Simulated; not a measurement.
# RbCl (Pm-3m): convergence with smearing width

Aim: find how far smearing width must go before the results for RbCl settle, at PBEsol. This setting moves, with any that are tied to it; all else stays.

Program: an electronic-structure code. These are calculated values, not measurements. Logs are shortened: lines on timing, memory, paths and dates and some standing lists are left out, and cuts for length are marked.

**1. The structure**

It takes space group Pm-3m (No. 221, cubic). Conventional cell: a = 3.936 Å, b = 3.936 Å, c = 3.936 Å, α = 90.00°, β = 90.00°, γ = 90.00°. Around Rb (site symmetry m-3m) lie 8 Cl at 3.41 Å. Cl (site symmetry m-3m) is surrounded by 8 Rb at 3.41 Å.

Measurements of this composition are mostly on another form, of space group No. 225.

**2. With smearing width 0.3 eV**

File input.yaml:

```yaml
crystal:
  lattice:
    - [3.93597051, 0.0, 0.0]
    - [0.0, 3.93597051, 0.0]
    - [0.0, 0.0, 3.93597051]
  atoms:
    - { symbol: Rb, position: [0.0, 0.0, 0.0] }
    - { symbol: Cl, position: [0.5, 0.5, 0.5] }
hamiltonian:
  xc: pbesol
  pseudopotentials: { kind: paw_fr }
magnetization:
  noncollinear: true
  spin_orbit: true
kpoints:
  mp_grid: { grid: [6, 6, 6] }
scf:
  occupations: { method: fermi_dirac, width: 0.3 }
output:
  forces: true
  stress: true
  eigenvalues: true
```

Potentials or basis: built-in PAW.

Started as:

```sh
> dft run input.yaml --threads 2 --pin off --max-ram 5632MiB --backend cpu --events-out ev --progress --plain --runs-dir out
```

The program printed:

```text
Warning: RAYON_NUM_THREADS=2 ignored (pool sized by the plan → 2); use --threads N
band count auto-derived: 26 (N_el = 16.0; filled up to band 16; 24 by the electrons, moments and atoms)
Engine: dft, x86_64-unknown-linux-gnu
Pseudopotentials: kind: paw_fr
Pseudopotential: Rb, paw_fr, valence charge 9, recommended cutoff 420 eV (normal), Rb.paw#standard-fr
Pseudopotential: Cl, paw_fr, valence charge 7, recommended cutoff 420 eV (normal), Cl.paw#standard-fr
Functional definition: PBEsol
  exchange = pbesol_x
  correlation = pbesol_c
non-collinear run that drives no moment, with spin-orbit: no starting moment large enough to seed its density (crystal.atoms[].spin), no starting occupations that ask for one, no magnetisation constraint and no magnetic field, so the semilocal B_xc is pinned to zero
Crystal: 2 atoms, lattice volume = 60.976 Å³
Basis set: ecut = 420 eV, 1213 PW (Γ), exchange–correlation on 54×54×54 points (8 copies of the dense FFT grid, shifted against one another)
Bands: 26, of which v1, the nominal top of the filled ones, is band 16 counted from 1 (15 counted from 0)
Symmetry: 48 space group operations + 48 with time reversal
Magnetic group: BNS 221.93 (UNI 1595), of the structure as read, at distance tolerance 3.9e-5 Å
k-points: 20 of 216
Projection manifold: j_resolved (fully-relativistic pseudo-atomic orbitals)
Non-local potential: Rb, projectors of the file, l = 0: 3, l = 1: 4, l = 2: 4
Non-local potential: Cl, projectors of the file, l = 0: 2, l = 1: 4, l = 2: 4
PAW form: soft (Blöchl's): semilocal exchange-correlation on the pseudo side does not see the compensation charge
PAW frozen core: Rb, regenerated for the run's functional, and the local potential with it (the file was generated under x = pbe(κ = 0.804, μ = 0.2195149727645171), c = pbe(β = 0.06672455060314922))
PAW frozen core: Cl, regenerated for the run's functional, and the local potential with it (the file was generated under x = pbe(κ = 0.804, μ = 0.2195149727645171), c = pbe(β = 0.06672455060314922))
PAW one-centre angular grid: Rb, 110 points (default); XC on 64 Gauss nodes
PAW one-centre angular grid: Cl, 110 points (default); XC on 64 Gauss nodes
Initial density: superposition of atomic densities (chi_scale 0.1, normalization cell, long waves kept (reshape's long-wave potential 0.00 eV rms))
Initial wavefunctions: pseudopotential atomic-orbital guess
Functional: x = pbesol(κ = 0.804, μ = 0.12345679012345678), c = pbesol(β = 0.046)
SCF iter   1: F=—  HF=-4282.908507 eV  |F-HF|=—  |Δ(HF+E_count)|=         —  Δρ=4.41e-2  dr2=2.14e0  dr2_m=0.00e0 (ungated)  ethr=3.10e-3  |M|=0.00e0 ∫|m|=0.00e0 μB  |m|>n=0.0e0 m-floor=0.0e0 τ_xc=0.0e0  β_m=0.30  ⟨swp⟩=10.3  Hψ=1519  notcnv=0
preconditioner: auto → none  [insulator: Δε(μ)=3.225 eV  Ē_g=13.853 eV  σ=0.300 eV  W_gap=0.97  n_scr=6 (ndim 8)  ℏωp=17.8 eV  f_vac=0.000  D(μ)=0.00/eV (n_scr^D=0)  ε∞_Penn≈2.6]
SCF iter   2: F=—  HF=-4282.193435 eV  |F-HF|=—  |Δ(HF+E_count)|=   7.15e-1  Δρ=1.39e-2  dr2=2.18e-1  dr2_m=0.00e0 (ungated)  ethr=3.10e-3  |M|=0.00e0 ∫|m|=0.00e0 μB  |m|>n=0.0e0 m-floor=0.0e0 τ_xc=0.0e0  β_m=0.36  ⟨swp⟩=3.1  Hψ=646  notcnv=0
SCF iter   3: F=—  HF=-4282.116768 eV  |F-HF|=—  |Δ(HF+E_count)|=   7.67e-2  Δρ=4.66e-3  dr2=1.68e-2  dr2_m=0.00e0 (ungated)  ethr=1.37e-3  |M|=0.00e0 ∫|m|=0.00e0 μB  |m|>n=0.0e0 m-floor=0.0e0 τ_xc=0.0e0  β_m=0.51  ⟨swp⟩=2.6  Hψ=423  notcnv=0
SCF iter   4: F=—  HF=-4282.119882 eV  |F-HF|=—  |Δ(HF+E_count)|=   3.11e-3  Δρ=1.67e-3  dr2=1.23e-3  dr2_m=0.00e0 (ungated)  ethr=1.05e-4  |M|=0.00e0 ∫|m|=0.00e0 μB  |m|>n=0.0e0 m-floor=0.0e0 τ_xc=0.0e0  β_m=0.67  ⟨swp⟩=2.5  Hψ=466  notcnv=0
SCF iter   5: F=—  HF=-4282.120948 eV  |F-HF|=—  |Δ(HF+E_count)|=   1.07e-3  Δρ=1.34e-4  dr2=7.45e-6  dr2_m=0.00e0 (ungated)  ethr=7.70e-6  |M|=0.00e0 ∫|m|=0.00e0 μB  |m|>n=0.0e0 m-floor=0.0e0 τ_xc=0.0e0  β_m=0.73  ⟨swp⟩=2.0  Hψ=409  notcnv=0
SCF iter   6: F=—  HF=-4282.120959 eV  |F-HF|=—  |Δ(HF+E_count)|=   1.10e-5  Δρ=2.60e-5  dr2=3.14e-7  dr2_m=0.00e0 (ungated)  ethr=4.66e-8  |M|=0.00e0 ∫|m|=0.00e0 μB  |m|>n=0.0e0 m-floor=0.0e0 τ_xc=0.0e0  β_m=0.87  ⟨swp⟩=2.0  Hψ=414  notcnv=0
SCF iter   7: F=-4282.120959 eV  HF=-4282.120959 eV  |F-HF|=1.16e-9  |Δ(HF+E_count)|=   2.65e-7  Δρ=1.99e-6  dr2=2.30e-9  dr2_m=0.00e0 (ungated)  ethr=6.25e-10  |M|=0.00e0 ∫|m|=0.00e0 μB  |m|>n=0.0e0 m-floor=0.0e0 τ_xc=0.0e0  ⟨swp⟩=8.7  Hψ=1456  notcnv=0
SCF 1 converged in 7 iterations: F = -4282.120959 eV  dr2 = 2.30e-9
SCF converged after 7 iterations
Magnetization: |M| = 0.0000 μB,  M = (+0.0000, +0.0000, +0.0000) μB
Absolute magnetization: 0.0000 μB (∫|m|)
  site 0: m = (+0.0000, +0.0000, +0.0000) μB, |m| = 0.0000 μB  (R = 1.41 Å)
  site 1: m = (+0.0000, +0.0000, +0.0000) μB, |m| = 0.0000 μB  (R = 1.41 Å)
Free energy (F): -4282.120959 eV
Harris-Foulkes:  -4282.120959 eV  (|F-HF|=1.16e-9)
Internal energy: -4282.120587 eV  (E = F + TS)
E sigma→0 (E₀):  -4282.120773 eV
Entropy (-TS):   -0.000372 eV (-0.186 meV/atom)
Fermi energy:    5.541429 eV
--- Per-component energies (eV) ---
  E_band       = -88.220358
  E_kinetic    = 354.033894
  E_local      = -714.000496  (includes V_loc(G=0)·N_el)
  E_nonlocal   = 203.524154
  E_hartree    = 181.113669
  E_xc         = -235.884579
  E_vxc        = -258.517291  (∫ρ·V_xc dr)
  E_paw        = -3211.565050  (= ΣΔE_a)
  E_vpaw       = -35.487182  (= ΣTr[D̂ρ^β])
  E_aug_tail   = 0.000092  (compensation charges beyond the density's cutoff)
  E_ewald      = -859.544921
  E_core_change = 0.202650  (= ΣΔE_core)
  E_smearing   = -0.000372  (= −TS)
  E_closure    = 0.000000  (closes the sum)
  Σ components = -4282.120959   (vs F -4282.120959, Δ=0.00e0)
--- Forces (eV/Å), atoms counted from 1 ---
  atom   1  Rb     0.00000000    -0.00000000     0.00000000
  atom   2  Cl    -0.00000000     0.00000000     0.00000000
  max |Σ_I F_I| component: 8.41e-30 eV/Å
--- Stress (GPa, compression-positive) ---
       -0.684769      -0.000000       0.000000
       -0.000000      -0.684769       0.000000
        0.000000       0.000000      -0.684769
  P = ⅓ Tr σ = -0.6848 GPa (-6.848 kbar)
--- Band table (eV; the first three rows and the last of 20) ---
  k-point 0: bands = ["-21.9479", "-21.9479", "-9.8374", "-9.8374", "-6.4825", "-6.4825", "-5.5891", "-5.5891", "-5.5891", "-5.5891", "2.3404", "2.3404", "2.4865", "2.4865", "2.4865", "2.4865", "7.3059", "7.3059", "8.6369", "8.6369", "8.6369", "8.6369", "13.4383", "13.4383", "13.4383", "13.4383"]
  k-point 1: bands = ["-21.9388", "-21.9388", "-9.8425", "-9.8425", "-6.4901", "-6.4901", "-5.6266", "-5.6266", "-5.5701", "-5.5701", "1.9788", "1.9788", "2.3741", "2.3741", "2.4574", "2.4574", "7.9658", "7.9658", "8.8609", "8.8609", "9.2393", "9.2393", "13.2633", "13.2633", "13.2852", "13.2852"]
  k-point 2: bands = ["-21.9206", "-21.9206", "-9.8564", "-9.8564", "-6.5079", "-6.5079", "-5.6830", "-5.6830", "-5.5314", "-5.5314", "1.2717", "1.2717", "2.3150", "2.3150", "2.3968", "2.3968", "9.3766", "9.3766", "9.4775", "9.4775", "10.4445", "10.4445", "13.1002", "13.1002", "13.1049", "13.1049"]
  k-point 19: bands = ["-21.8468", "-21.8468", "-9.5218", "-9.5218", "-6.7849", "-6.7849", "-5.9330", "-5.9330", "-5.9330", "-5.9330", "1.2217", "1.2217", "1.3168", "1.3168", "1.3168", "1.3168", "11.8511", "11.8511", "12.1088", "12.1088", "12.1088", "12.1088", "12.1718", "12.1718", "12.2051", "12.2051"]
```

Run time: 4.4 s. Hardware: 2 threads of Intel Xeon at 2.50GHz (Skylake/Cascade Lake), shared host; peak memory 0.42 GiB.

What came out:

| Quantity | Value |
| --- | --- |
| Free energy | -4282.1210 eV |
| Pressure | -0.7 GPa |
| Band gap on the k mesh | 4.77 eV, indirect (least direct gap 4.82 eV) |

**3. With smearing width 0.2 eV**

input.yaml: that of step 2 with these lines changed.

```diff
@@ -17,3 +17,3 @@
 scf:
-  occupations: { method: fermi_dirac, width: 0.3 }
+  occupations: { method: fermi_dirac, width: 0.2 }
 output:
```

Potentials or basis: built-in PAW.

Started as:

```sh
> dft run input.yaml --threads 2 --pin off --max-ram 5632MiB --backend cpu --events-out ev --progress --plain --runs-dir out
```

Run time: 4.7 s. Hardware: 2 threads of Intel Xeon at 2.50GHz (Skylake/Cascade Lake), shared host; peak memory 0.42 GiB.

Results:

```
Free energy            : -4282.1209 eV
Pressure               : -0.7 GPa
Band gap on the k mesh : 4.77 eV, indirect (least direct gap 4.82 eV)
```

**4. With smearing width 0.15 eV**

input.yaml: that of step 3 with these lines changed.

```diff
@@ -17,3 +17,3 @@
 scf:
-  occupations: { method: fermi_dirac, width: 0.2 }
+  occupations: { method: fermi_dirac, width: 0.15 }
 output:
```

Started as:

```sh
> dft run input.yaml --threads 2 --pin off --max-ram 5632MiB --backend cpu --events-out ev --progress --plain --runs-dir out
```

Run time: 4.1 s. Hardware: 2 threads of Intel Xeon at 2.50GHz (Skylake/Cascade Lake), shared host; peak memory 0.42 GiB.

What came out:

```yaml
Free_energy: -4282.1209 eV
Pressure: -0.7 GPa
Band_gap_on_the_k_mesh: 4.77 eV, indirect (least direct gap 4.82 eV)
```

**5. With smearing width 0.1 eV**

input.yaml: that of step 4 with these lines changed.

```diff
@@ -17,3 +17,3 @@
 scf:
-  occupations: { method: fermi_dirac, width: 0.15 }
+  occupations: { method: fermi_dirac, width: 0.1 }
 output:
```

Started as:

```sh
> dft run input.yaml --threads 2 --pin off --max-ram 5632MiB --backend cpu --events-out ev --progress --plain --runs-dir out
```

Wall time 4.3 s (2 threads of Intel Xeon at 2.50GHz (Skylake/Cascade Lake), shared host); peak memory 0.42 GiB.

Results:

- Free energy: -4282.1209 eV
- Pressure: -0.7 GPa
- Band gap on the k mesh: 4.77 eV, indirect (least direct gap 4.82 eV)

**6. With smearing width 0.05 eV**

input.yaml: that of step 5 with these lines changed.

```diff
@@ -17,3 +17,3 @@
 scf:
-  occupations: { method: fermi_dirac, width: 0.1 }
+  occupations: { method: fermi_dirac, width: 0.05 }
 output:
```

Potentials or basis: built-in PAW.

Started as:

```sh
> dft run input.yaml --threads 2 --pin off --max-ram 5632MiB --backend cpu --events-out ev --progress --plain --runs-dir out
```

It took 4.2 s on 2 threads of Intel Xeon at 2.50GHz (Skylake/Cascade Lake), shared host; peak memory 0.42 GiB.

Results (log left out):

```yaml
Free_energy: -4282.1209 eV
Pressure: -0.7 GPa
Band_gap_on_the_k_mesh: 4.77 eV, indirect (least direct gap 4.82 eV)
```

**7. With smearing width 0.025 eV**

input.yaml: that of step 6 with these lines changed.

```diff
@@ -17,3 +17,3 @@
 scf:
-  occupations: { method: fermi_dirac, width: 0.05 }
+  occupations: { method: fermi_dirac, width: 0.025 }
 output:
```

Started as:

```sh
> dft run input.yaml --threads 2 --pin off --max-ram 5632MiB --backend cpu --events-out ev --progress --plain --runs-dir out
```

Run time: 4.3 s. Hardware: 2 threads of Intel Xeon at 2.50GHz (Skylake/Cascade Lake), shared host; peak memory 0.42 GiB.

It converged, with:

```
Free energy            : -4282.1209 eV
Pressure               : -0.7 GPa
Band gap on the k mesh : 4.77 eV, indirect (least direct gap 4.82 eV)
```

**8. With smearing width 0.01 eV**

input.yaml: that of step 7 with these lines changed.

```diff
@@ -17,3 +17,3 @@
 scf:
-  occupations: { method: fermi_dirac, width: 0.025 }
+  occupations: { method: fermi_dirac, width: 0.01 }
 output:
```

Started as:

```sh
> dft run input.yaml --threads 2 --pin off --max-ram 5632MiB --backend cpu --events-out ev --progress --plain --runs-dir out
```

Wall time 4.5 s (2 threads of Intel Xeon at 2.50GHz (Skylake/Cascade Lake), shared host); peak memory 0.42 GiB.

Results (log left out):

```yaml
Free_energy: -4282.1209 eV
Pressure: -0.7 GPa
Band_gap_on_the_k_mesh: 4.77 eV, indirect (least direct gap 4.82 eV)
```

**9. With smearing width 0.005 eV**

input.yaml: that of step 8 with these lines changed.

```diff
@@ -17,3 +17,3 @@
 scf:
-  occupations: { method: fermi_dirac, width: 0.01 }
+  occupations: { method: fermi_dirac, width: 0.005 }
 output:
```

Potentials or basis: built-in PAW.

Started as:

```sh
> dft run input.yaml --threads 2 --pin off --max-ram 5632MiB --backend cpu --events-out ev --progress --plain --runs-dir out
```

Wall time 4.7 s (2 threads of Intel Xeon at 2.50GHz (Skylake/Cascade Lake), shared host); peak memory 0.42 GiB.

Results (log left out):

```
Free energy            : -4282.1209 eV
Pressure               : -0.7 GPa
Band gap on the k mesh : 4.77 eV, indirect (least direct gap 4.82 eV)
```

**10. The series at a glance**

```
smearing width  energy less the tightest run, at zero smearing (meV/atom)  SCF cycles  CPU time (s)  peak memory (GiB)
        0.3 eV                                                       0.08           7           7.7               0.42
        0.2 eV                                                       0.00           7           8.4               0.42
       0.15 eV                                                       0.00           7           7.5               0.42
        0.1 eV                                                       0.00           7           7.8               0.42
       0.05 eV                                                       0.00           7           7.4               0.42
      0.025 eV                                                       0.00           7           7.8               0.42
       0.01 eV                                                       0.00           7           7.8               0.42
      0.005 eV                                                       0.00           7           8.2               0.42
```

Against the tightest run, the energy stays within 1 meV/atom from 0.3 eV on. The tightest run that finished is the yardstick and may itself not be fully converged.

Caveats: the PAW data sets come from PBE, with cores solved anew for the run's functional, which leaves a small shift of forces and pressure.
